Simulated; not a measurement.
# VO2 (P2_1/c): notebook

Aim: see how the results for VO2 move with the level of theory and the settings. Levels: SVWN5, PBE. Tasks: single point, equation of state, band structure.

All numbers are computed with an electronic-structure code; they aren't measurements. Logs are shortened: lines on timing, memory, paths and dates and some standing lists are left out, and cuts for length are marked.

### Step 1. Starting point

Symmetry: P2_1/c, No. 14, monoclinic system. Conventional cell: a = 5.436 Å, b = 4.505 Å, c = 5.434 Å, α = 90.00°, β = 112.01°, γ = 90.00°. Around V (site symmetry 1) lie 6 O at 1.88 to 2.00 Å. Around O (site symmetry 1) lie 3 V at 1.88 to 2.00 Å. O (site symmetry 1) has 3 V at 1.93 to 1.97 Å as nearest neighbours.

The cell is a database's computed one.

### Step 2. Single point, SVWN5, collinear spin, ferromagnetic start, 9.66 Å³/atom (volume scaled by 0.94)

The input, input.yaml:

```yaml
crystal:
  lattice:
    - [5.3255050921, 0.0, 0.0]
    - [0.0, 4.412992318, 0.0]
    - [-1.9952225465, 0.0, 4.9347916529]
  atoms:
    - { symbol: V, position: [0.249167, 0.004216, 0.245184], spin: 2.0 }
    - { symbol: V, position: [0.750833, 0.504216, 0.254816], spin: 2.0 }
    - { symbol: V, position: [0.750833, 0.995784, 0.754816], spin: 2.0 }
    - { symbol: V, position: [0.249167, 0.495784, 0.745184], spin: 2.0 }
    - { symbol: O, position: [0.400806, 0.298629, 0.10095] }
    - { symbol: O, position: [0.599194, 0.798629, 0.39905] }
    - { symbol: O, position: [0.599194, 0.701371, 0.89905] }
    - { symbol: O, position: [0.400806, 0.201371, 0.60095] }
    - { symbol: O, position: [0.100155, 0.798315, 0.90094] }
    - { symbol: O, position: [0.899845, 0.298315, 0.59906] }
    - { symbol: O, position: [0.899845, 0.201685, 0.09906] }
    - { symbol: O, position: [0.100155, 0.701685, 0.40094] }
hamiltonian:
  xc: { exchange: slater, correlation: vwn5 }
  pseudopotentials: { kind: paw }
magnetization:
  spin_polarized: true
kpoints:
  mp_grid: { grid: [5, 6, 5] }
scf:
  occupations: { method: fermi_dirac, width: 0.05 }
output:
  forces: true
  stress: true
  eigenvalues: true
  write_density: true
  write_potential: true
  elf: true
  volumetric_format: npy
```

Potentials or basis: built-in PAW.

Started as:

```sh
$ dft run input.yaml --threads 2 --pin off --max-ram 5120MiB --backend cpu --events-out ev --progress --plain --runs-dir out
```

What it wrote:

```text
Warning: RAYON_NUM_THREADS=2 ignored (pool sized by the plan → 2); use --threads N
Engine: dft, aarch64-unknown-linux-gnu
Pseudopotentials: kind: paw
Pseudopotential: V, paw, valence charge 13, recommended cutoff 420 eV (normal), V.paw
Pseudopotential: O, paw, valence charge 6, recommended cutoff 420 eV (normal), O.paw
Functional definition: unnamed
  exchange = slater_x
  correlation = vwn5_c
Crystal: 12 atoms, lattice volume = 115.975 Å³
Basis set: ecut = 420 eV, 2281 PW (Γ)
Bands: 66, of which v1, the nominal top of the filled ones, is band 50 counted from 1 (49 counted from 0)
Symmetry: 4 space group operations
Space group: P21/c (ITA 14), of the structure as read, at distance tolerance 4.9e-5 Å
Magnetic group: BNS 14.75 (UNI 82), of the structure as read, at distance tolerance 4.9e-5 Å
k-points: 52 of 150
Non-local potential: V, projectors of the file, l = 0: 3, l = 1: 2, l = 2: 3, l = 3: 1
Non-local potential: O, projectors of the file, l = 0: 2, l = 1: 2, l = 2: 1
PAW form: soft (Blöchl's): semilocal exchange-correlation on the pseudo side does not see the compensation charge
PAW frozen core: V, regenerated for the run's functional, and the local potential with it (the file was generated under x = pbe(κ = 0.804, μ = 0.2195149727645171), c = pbe(β = 0.06672455060314922))
PAW frozen core: O, regenerated for the run's functional, and the local potential with it (the file was generated under x = pbe(κ = 0.804, μ = 0.2195149727645171), c = pbe(β = 0.06672455060314922))
PAW one-centre angular grid: V, 590 points (default); XC on 64 Gauss nodes
PAW one-centre angular grid: O, 110 points (default); XC on 64 Gauss nodes
Initial density: superposition of atomic densities (chi_scale 0.1, normalization cell, long waves kept (reshape's long-wave potential 0.00 eV rms))
Starting moments: Σ|m| = 8 μB on 4 of 12 sites
Initial wavefunctions: pseudopotential atomic-orbital guess
Functional: x = slater, c = vwn5
iter 1 solved again at ethr=2.47e-3 eV; its pass at ethr=3.10e-3 eV (dr2=2.47e0 eV) is discarded
SCF iter   1: F=—  HF=-15896.053521 eV  |F-HF|=—  |Δ(HF+E_count)|=         —  Δρ=5.01e-2 (↑4.81e-2 ↓5.01e-2)  dr2=2.48e0  dr2_m=1.90e0  M=3.999 μB ∫|m|=4.613 μB  β_m=0.30  ethr=2.47e-3  ⟨swp⟩=1.8  Hψ=29809  notcnv=0
Mixer restart at iter 1: flushing history
preconditioner: auto → Kerker (q_TF=auto, 2.662 Å⁻¹)  [metal: Δε(μ)=0.001 eV  Ē_g=10.062 eV  σ=0.050 eV  W_gap=0.00  n_scr=34 (ndim 8)  ℏωp=28.4 eV  f_vac=0.000  D(μ)=8.67/eV (n_scr^D=90)]
spin=Collinear: Kerker preconditioning applied to the charge; magnetization (m = ρ↑ − ρ↓) channel mixes plain (no charge-response kernel on spin).
SCF iter   2: F=—  HF=-15894.300573 eV  |F-HF|=—  |Δ(HF+E_count)|=    1.75e0  Δρ=3.85e-2 (↑2.96e-2 ↓3.85e-2)  dr2=1.27e0  dr2_m=8.99e-1  M=3.999 μB ∫|m|=4.668 μB  β_m=0.57  ethr=2.47e-3  ⟨swp⟩=2.0  Hψ=8864  notcnv=0
SCF iter   3: F=—  HF=-15894.107676 eV  |F-HF|=—  |Δ(HF+E_count)|=   1.93e-1  Δρ=1.04e-2 (↑8.00e-3 ↓1.04e-2)  dr2=3.51e-1  dr2_m=3.58e-2  M=3.998 μB ∫|m|=4.686 μB  β_m=0.67  ethr=1.27e-3  ⟨swp⟩=2.0  Hψ=11104  notcnv=0
SCF iter   4: F=—  HF=-15894.002100 eV  |F-HF|=—  |Δ(HF+E_count)|=   1.06e-1  Δρ=3.55e-3 (↑3.55e-3 ↓3.01e-3)  dr2=6.99e-2  dr2_m=9.77e-4  M=3.997 μB ∫|m|=4.663 μB  β_m=0.84  ethr=3.51e-4  ⟨swp⟩=2.5  Hψ=10972  notcnv=0  defer=338
SCF iter   5: F=—  HF=-15893.992490 eV  |F-HF|=—  |Δ(HF+E_count)|=   9.61e-3  Δρ=2.03e-3 (↑2.03e-3 ↓1.61e-3)  dr2=1.48e-2  dr2_m=8.42e-5  M=3.996 μB ∫|m|=4.624 μB  β_m=0.92  ethr=6.99e-5  ⟨swp⟩=2.0  Hψ=10873  notcnv=0  defer=368
SCF iter   6: F=—  HF=-15893.994785 eV  |F-HF|=—  |Δ(HF+E_count)|=   2.30e-3  Δρ=7.11e-4 (↑7.11e-4 ↓5.25e-4)  dr2=1.66e-3  dr2_m=1.83e-5  M=3.997 μB ∫|m|=4.631 μB  β_m=0.86  ethr=1.48e-5  ⟨swp⟩=2.5  Hψ=12879  notcnv=0  defer=368
SCF iter   7: F=—  HF=-15893.994705 eV  |F-HF|=—  |Δ(HF+E_count)|=   8.03e-5  Δρ=4.74e-4 (↑4.74e-4 ↓3.68e-4)  dr2=7.81e-4  dr2_m=4.55e-6  M=3.997 μB ∫|m|=4.630 μB  β_m=0.85  ethr=1.66e-6  ⟨swp⟩=2.0  Hψ=9507  notcnv=0  defer=368
SCF iter   8: F=—  HF=-15893.994726 eV  |F-HF|=—  |Δ(HF+E_count)|=   2.17e-5  Δρ=1.55e-4 (↑1.55e-4 ↓1.38e-4)  dr2=9.58e-5  dr2_m=1.45e-7  M=3.997 μB ∫|m|=4.628 μB  β_m=0.86  ethr=7.81e-7  ⟨swp⟩=2.0  Hψ=9448  notcnv=0  defer=368
SCF iter   9: F=—  HF=-15893.994724 eV  |F-HF|=—  |Δ(HF+E_count)|=   2.50e-6  Δρ=3.72e-5 (↑3.72e-5 ↓3.27e-5)  dr2=4.72e-6  dr2_m=3.77e-8  M=3.997 μB ∫|m|=4.627 μB  β_m=0.93  ethr=9.58e-8  ⟨swp⟩=2.0  Hψ=10249  notcnv=0  defer=368
SCF iter  10: F=—  HF=-15893.994725 eV  |F-HF|=—  |Δ(HF+E_count)|=   1.28e-6  Δρ=1.35e-5 (↑1.35e-5 ↓1.01e-5)  dr2=5.98e-7  dr2_m=7.18e-9  M=3.997 μB ∫|m|=4.627 μB  β_m=0.97  ethr=4.72e-9  ⟨swp⟩=2.4  Hψ=9311  notcnv=0  defer=368
SCF iter  11: F=—  HF=-15893.994725 eV  |F-HF|=—  |Δ(HF+E_count)|=   4.35e-8  Δρ=1.84e-6 (↑1.84e-6 ↓1.61e-6)  dr2=9.54e-9  dr2_m=5.53e-11  M=3.997 μB ∫|m|=4.627 μB  β_m=0.95  ethr=5.98e-10  ⟨swp⟩=2.5  Hψ=11078  notcnv=0  defer=368
SCF iter  12: F=-15893.994725 eV  HF=-15893.994725 eV  |F-HF|=2.15e-8  |Δ(HF+E_count)|=   3.57e-9  Δρ=2.48e-6 (↑2.48e-6 ↓1.92e-6)  dr2=2.36e-8  dr2_m=1.05e-10  M=3.997 μB ∫|m|=4.627 μB  ethr=9.54e-12  ⟨swp⟩=8.9  Hψ=37249  notcnv=0
SCF 1 converged in 12 iterations: F = -15893.994725 eV  dr2 = 2.36e-8
SCF converged after 12 iterations
Magnetization: 3.9965 μB (51.9983 up, 48.0017 down)
Absolute magnetization: 4.6278 μB (∫|ρ↑−ρ↓|, with the PAW one-centre terms)
Spin contamination: 0.0496 ħ² per cell (⟨S²⟩ above its minimum at these occupations)
Per-site moments (μB) at R_I (Å): [(0.7826685904351518, 0.7599851489233564), (0.7826685904351517, 0.7599851489233564), (0.7826685904351517, 0.7599851489233562), (0.7826685904351511, 0.7599851489233561), (-0.0341557274356799, 0.7599851489233564), (-0.034155727435679926, 0.7599851489233564), (-0.03415572743567998, 0.7599851489233562), (-0.034155727435679926, 0.7599851489233561), (-0.03425574078401983, 0.7818735985379822), (-0.03425574078401978, 0.7818735985379826), (-0.03425574078401976, 0.7818735985379822), (-0.034255740784019786, 0.7818735985379822)]
Free energy (F): -15893.994725 eV
Harris-Foulkes:  -15893.994725 eV  (|F-HF|=2.15e-8)
Internal energy: -15893.923806 eV  (E = F + TS)
E sigma→0 (E₀):  -15893.959266 eV
Entropy (-TS):   -0.070919 eV (-5.910 meV/atom)
Fermi energy:    11.018527 eV
--- Per-component energies (eV) ---
  E_band       = -877.460047
  E_kinetic    = 2730.030691
  E_local      = -6963.739422  (includes V_loc(G=0)·N_el)
  E_nonlocal   = 218.013614
  E_hartree    = 2803.995326
  E_xc         = -1095.551425
  E_vxc        = -1403.126474  (∫ρ·V_xc dr)
  E_paw        = -5411.266556  (= ΣΔE_a)
  E_vpaw       = -1066.643121  (= ΣTr[D̂ρ^β])
  E_aug_tail   = 0.021108  (compensation charges beyond the density's cutoff)
  E_ewald      = -8177.588210
  E_core_change = 2.161067  (= ΣΔE_core)
  E_smearing   = -0.070919  (= −TS)
  E_closure    = 0.000000  (closes the sum)
  Σ components = -15893.994725   (vs F -15893.994725, Δ=0.00e0)
--- Forces (eV/Å), atoms counted from 1 ---
  atom   1  V     -0.19696876    -0.12050608    -0.07662496
  atom   2  V      0.19696876    -0.12050608     0.07662496
  atom   3  V      0.19696876     0.12050608     0.07662496
  atom   4  V     -0.19696876     0.12050608    -0.07662496
  atom   5  O      0.25619108     0.30930642    -0.15547039
  atom   6  O     -0.25619108     0.30930642     0.15547039
  atom   7  O     -0.25619108    -0.30930642     0.15547039
  atom   8  O      0.25619108    -0.30930642    -0.15547039
  atom   9  O     -0.10222308     0.15436560     0.10375136
  atom  10  O      0.10222308     0.15436560    -0.10375136
  atom  11  O      0.10222308    -0.15436560    -0.10375136
  atom  12  O     -0.10222308    -0.15436560     0.10375136
  max |Σ_I F_I| component: 2.78e-17 eV/Å
--- Stress (GPa, compression-positive) ---
       -8.769425      -0.000000     -10.446261
       -0.000000      -1.943857      -0.000000
      -10.446261      -0.000000     -17.132968
  P = ⅓ Tr σ = -9.2821 GPa (-92.821 kbar)
--- Band table (eV; the first three rows and the last of 104) ---
  k-point 0 ↑: bands = ["-54.3926", "-54.3799", "-54.3653", "-54.3653", "-28.7482", "-28.7466", "-28.5823", "-28.5821", "-28.5245", "-28.5228", "-28.5088", "-28.4786", "-28.4659", "-28.4658", "-28.4501", "-28.4501", "-8.9286", "-7.4961", "-7.4955", "-7.3381", "-6.9594", "-6.9545", "-6.7055", "-6.7003", "3.0846", "3.6155", "3.8651", "3.8656", "3.9645", "4.9773", "4.9775", "5.2674", "5.2759", "5.6951", "5.7009", "6.7442", "6.7727", "6.7905", "6.7919", "6.9469", "7.2158", "7.2182", "8.4478", "8.4544", "8.7066", "9.1158", "9.1309", "9.6583", "10.1591", "10.3270", "10.3303", "10.4601", "10.5949", "10.6232", "10.6286", "11.1516", "11.1518", "12.5027", "12.5090", "13.0361", "13.0959", "13.2579", "13.2592", "15.0052", "15.0095", "15.8225"]
  k-point 1 ↑: bands = ["-54.3900", "-54.3786", "-54.3678", "-54.3667", "-28.7263", "-28.7220", "-28.5762", "-28.5752", "-28.5327", "-28.5252", "-28.5247", "-28.5038", "-28.4669", "-28.4668", "-28.4543", "-28.4539", "-8.7912", "-7.5866", "-7.4275", "-7.3016", "-7.0048", "-6.9954", "-6.7858", "-6.7517", "3.2963", "3.7551", "4.0559", "4.1415", "4.1776", "4.7341", "4.9530", "5.1727", "5.2006", "5.4887", "5.9876", "6.1971", "6.5864", "6.7993", "6.8644", "6.9506", "7.3152", "7.4285", "8.0244", "8.1324", "8.5232", "8.7192", "8.7211", "9.4983", "10.3928", "10.4944", "10.5954", "10.6487", "10.7980", "10.9129", "11.0145", "11.2062", "11.2726", "12.4070", "12.4383", "12.9238", "13.2623", "13.3502", "13.3858", "14.7783", "14.8108", "15.5389"]
  k-point 2 ↑: bands = ["-54.3833", "-54.3762", "-54.3734", "-54.3702", "-28.6694", "-28.6581", "-28.5951", "-28.5747", "-28.5537", "-28.5522", "-28.5364", "-28.5344", "-28.4685", "-28.4684", "-28.4608", "-28.4603", "-8.4194", "-7.9416", "-7.2428", "-7.2067", "-7.0894", "-6.9983", "-6.9844", "-6.8666", "3.8169", "4.1414", "4.3457", "4.4803", "4.4900", "4.6487", "4.7850", "4.9844", "5.3409", "5.5607", "5.5854", "5.8929", "6.0769", "6.6430", "6.8881", "6.9637", "7.1156", "7.1182", "7.7570", "8.0860", "8.1803", "8.2042", "8.7498", "9.1194", "10.5094", "10.5479", "10.9670", "11.0634", "11.1653", "11.2715", "11.3118", "11.3604", "11.6239", "12.1041", "12.3785", "12.6227", "13.5708", "13.7250", "13.8680", "14.2079", "14.4591", "14.8867"]
  k-point 51 ↓: bands = ["-53.3563", "-53.3563", "-53.3385", "-53.3385", "-27.7369", "-27.7369", "-27.6175", "-27.6175", "-27.5749", "-27.5749", "-27.5141", "-27.5141", "-27.4504", "-27.4504", "-27.4223", "-27.4223", "-7.9412", "-7.9412", "-7.4682", "-7.4682", "-7.0382", "-7.0382", "-6.9587", "-6.9587", "3.8871", "3.8871", "4.2125", "4.2125", "4.7946", "4.7946", "5.1191", "5.1191", "5.8090", "5.8090", "6.3944", "6.3944", "6.7552", "6.7552", "7.3378", "7.3378", "7.4244", "7.4244", "7.6118", "7.6118", "8.2186", "8.2186", "8.5703", "8.5703", "11.5093", "11.5093", "11.6028", "11.6028", "11.9157", "11.9157", "12.2470", "12.2470", "12.9254", "12.9254", "13.0046", "13.0046", "14.1635", "14.1635", "15.1747", "15.1747", "15.4460", "15.4460"]
```

Run time: 52 s. Hardware: 2 threads of Arm Neoverse V1, shared host; peak memory 0.79 GiB.

Results:

| Quantity | Value |
| --- | --- |
| Free energy | -15893.9947 eV |
| Pressure | -9.3 GPa |
| Largest force | 0.431 eV/Å |
| Band gap on the k mesh | none (metal or under the smearing width) |
| Net moment | 4.00 μB per cell |
| Absolute moment | 4.63 μB per cell |
| Site moments | V +0.78; O -0.03 μB |

Caveat: the pressure holds a Pulay correction of +1.2 GPa for the finite cutoff; semilocal functionals often make such compounds metallic where correlation or magnetic order opens a gap, which also shifts bond lengths; the PAW data sets come from PBE, with cores solved anew for the run's functional, which leaves a small shift of forces and pressure.

### Step 3. Single point, SVWN5, collinear spin, ferromagnetic start, 9.87 Å³/atom (volume scaled by 0.96)

input.yaml, as its differences from that of step 2:

```diff
@@ -2,5 +2,5 @@
   lattice:
-    - [5.3255050921, 0.0, 0.0]
-    - [0.0, 4.412992318, 0.0]
-    - [-1.9952225465, 0.0, 4.9347916529]
+    - [5.3630098848, 0.0, 0.0]
+    - [0.0, 4.4440707526, 0.0]
+    - [-2.0092738725, 0.0, 4.9695448518]
   atoms:
```

Potentials or basis: built-in PAW.

Started as:

```sh
$ dft run input.yaml --threads 2 --pin off --max-ram 5120MiB --backend cpu --events-out ev --progress --plain --runs-dir out
```

Wall time 52 s (2 threads of Arm Neoverse V1, shared host); peak memory 0.8 GiB.

Results (log left out):

* Free energy: -15893.8131 eV
* Pressure: -14.2 GPa
* Largest force: 0.403 eV/Å
* Band gap on the k mesh: none (metal or under the smearing width)
* Net moment: 4.00 μB per cell
* Absolute moment: 4.70 μB per cell
* Site moments: V +0.79; O -0.04 μB

Caveat: the pressure holds a Pulay correction of +1.2 GPa for the finite cutoff; semilocal functionals often make such compounds metallic where correlation or magnetic order opens a gap, which also shifts bond lengths; the PAW data sets come from PBE, with cores solved anew for the run's functional, which leaves a small shift of forces and pressure.

### Step 4. Single point, SVWN5, collinear spin, ferromagnetic start, 10.08 Å³/atom (volume scaled by 0.98)

input.yaml, as its differences from that of step 3:

```diff
@@ -2,5 +2,5 @@
   lattice:
-    - [5.3630098848, 0.0, 0.0]
-    - [0.0, 4.4440707526, 0.0]
-    - [-2.0092738725, 0.0, 4.9695448518]
+    - [5.3999973286, 0.0, 0.0]
+    - [0.0, 4.474720485, 0.0]
+    - [-2.0231313716, 0.0, 5.003818658]
   atoms:
@@ -31,5 +31 @@
   eigenvalues: true
-  write_density: true
-  write_potential: true
-  elf: true
-  volumetric_format: npy
```

Started as:

```sh
$ dft run input.yaml --threads 2 --pin off --max-ram 5120MiB --backend cpu --events-out ev --progress --plain --runs-dir out
```

Run time: 44 s. Hardware: 2 threads of Arm Neoverse V1, shared host; peak memory 0.82 GiB.

It converged, with:

- Free energy: -15893.5607 eV
- Pressure: -18.5 GPa
- Largest force: 0.377 eV/Å
- Band gap on the k mesh: none (metal or under the smearing width)
- Net moment: 4.00 μB per cell
- Absolute moment: 4.76 μB per cell
- Site moments: V +0.81; O -0.04 μB

Caveat: the pressure holds a Pulay correction of +1.1 GPa for the finite cutoff; semilocal functionals often make such compounds metallic where correlation or magnetic order opens a gap, which also shifts bond lengths; the PAW data sets come from PBE, with cores solved anew for the run's functional, which leaves a small shift of forces and pressure.

### Step 5. Single point, SVWN5, collinear spin, ferromagnetic start, 10.28 Å³/atom

input.yaml, as its differences from that of step 4:

```diff
@@ -2,5 +2,5 @@
   lattice:
-    - [5.3999973286, 0.0, 0.0]
-    - [0.0, 4.474720485, 0.0]
-    - [-2.0231313716, 0.0, 5.003818658]
+    - [5.4364849039, 0.0, 0.0]
+    - [0.0, 4.504956, 0.0]
+    - [-2.0368015928, 0.0, 5.0376292691]
   atoms:
```

Started as:

```sh
$ dft run input.yaml --threads 2 --pin off --max-ram 5120MiB --backend cpu --events-out ev --progress --plain --runs-dir out
```

Run time: 46 s. Hardware: 2 threads of Arm Neoverse V1, shared host; peak memory 0.83 GiB.

Results (log left out):

| Property | Result |
| --- | --- |
| Free energy | -15893.2444 eV |
| Pressure | -22.4 GPa |
| Largest force | 0.352 eV/Å |
| Band gap on the k mesh | none (metal or under the smearing width) |
| Net moment | 4.00 μB per cell |
| Absolute moment | 4.83 μB per cell |
| Site moments | V +0.82; O -0.05 μB |

Caveat: the pressure holds a Pulay correction of +1.1 GPa for the finite cutoff; semilocal functionals often make such compounds metallic where correlation or magnetic order opens a gap, which also shifts bond lengths; the PAW data sets come from PBE, with cores solved anew for the run's functional, which leaves a small shift of forces and pressure.

### Step 6. Single point, SVWN5, collinear spin, ferromagnetic start, 10.49 Å³/atom (volume scaled by 1.02)

input.yaml, as its differences from that of step 5:

```diff
@@ -2,5 +2,5 @@
   lattice:
-    - [5.4364849039, 0.0, 0.0]
-    - [0.0, 4.504956, 0.0]
-    - [-2.0368015928, 0.0, 5.0376292691]
+    - [5.4724891644, 0.0, 0.0]
+    - [0.0, 4.5347910152, 0.0]
+    - [-2.0502907382, 0.0, 5.0709920246]
   atoms:
@@ -31 +31,5 @@
   eigenvalues: true
+  write_density: true
+  write_potential: true
+  elf: true
+  volumetric_format: npy
```

Potentials or basis: built-in PAW.

Started as:

```sh
$ dft run input.yaml --threads 2 --pin off --max-ram 5120MiB --backend cpu --events-out ev --progress --plain --runs-dir out
```

Run time: 56 s. Hardware: 2 threads of Arm Neoverse V1, shared host; peak memory 0.83 GiB.

It converged, with:

```
Free energy            : -15892.8728 eV
Pressure               : -25.8 GPa
Largest force          : 0.360 eV/Å
Band gap on the k mesh : none (metal or under the smearing width)
Net moment             : 4.00 μB per cell
Absolute moment        : 4.91 μB per cell
Site moments           : V +0.83; O -0.05 μB
```

Caveat: the pressure holds a Pulay correction of +1.1 GPa for the finite cutoff; semilocal functionals often make such compounds metallic where correlation or magnetic order opens a gap, which also shifts bond lengths; the PAW data sets come from PBE, with cores solved anew for the run's functional, which leaves a small shift of forces and pressure.

### Step 7. Single point, SVWN5, collinear spin, ferromagnetic start, 10.69 Å³/atom (volume scaled by 1.04)

input.yaml, as its differences from that of step 6:

```diff
@@ -2,5 +2,5 @@
   lattice:
-    - [5.4724891644, 0.0, 0.0]
-    - [0.0, 4.5347910152, 0.0]
-    - [-2.0502907382, 0.0, 5.0709920246]
+    - [5.5080258041, 0.0, 0.0]
+    - [0.0, 4.5642385352, 0.0]
+    - [-2.0636046875, 0.0, 5.1039214669]
   atoms:
@@ -31,5 +31 @@
   eigenvalues: true
-  write_density: true
-  write_potential: true
-  elf: true
-  volumetric_format: npy
```

Started as:

```sh
$ dft run input.yaml --threads 2 --pin off --max-ram 5120MiB --backend cpu --events-out ev --progress --plain --runs-dir out
```

Run time: 47 s. Hardware: 2 threads of Arm Neoverse V1, shared host; peak memory 0.85 GiB.

Results (log left out):

| Quantity | Value |
| --- | --- |
| Free energy | -15892.4506 eV |
| Pressure | -28.9 GPa |
| Largest force | 0.391 eV/Å |
| Band gap on the k mesh | none (metal or under the smearing width) |
| Net moment | 4.00 μB per cell |
| Absolute moment | 4.98 μB per cell |
| Site moments | V +0.84; O -0.06 μB |

Caveat: the pressure holds a Pulay correction of +1.1 GPa for the finite cutoff; semilocal functionals often make such compounds metallic where correlation or magnetic order opens a gap, which also shifts bond lengths; the PAW data sets come from PBE, with cores solved anew for the run's functional, which leaves a small shift of forces and pressure.

(Part 1 of 2 ends here.)
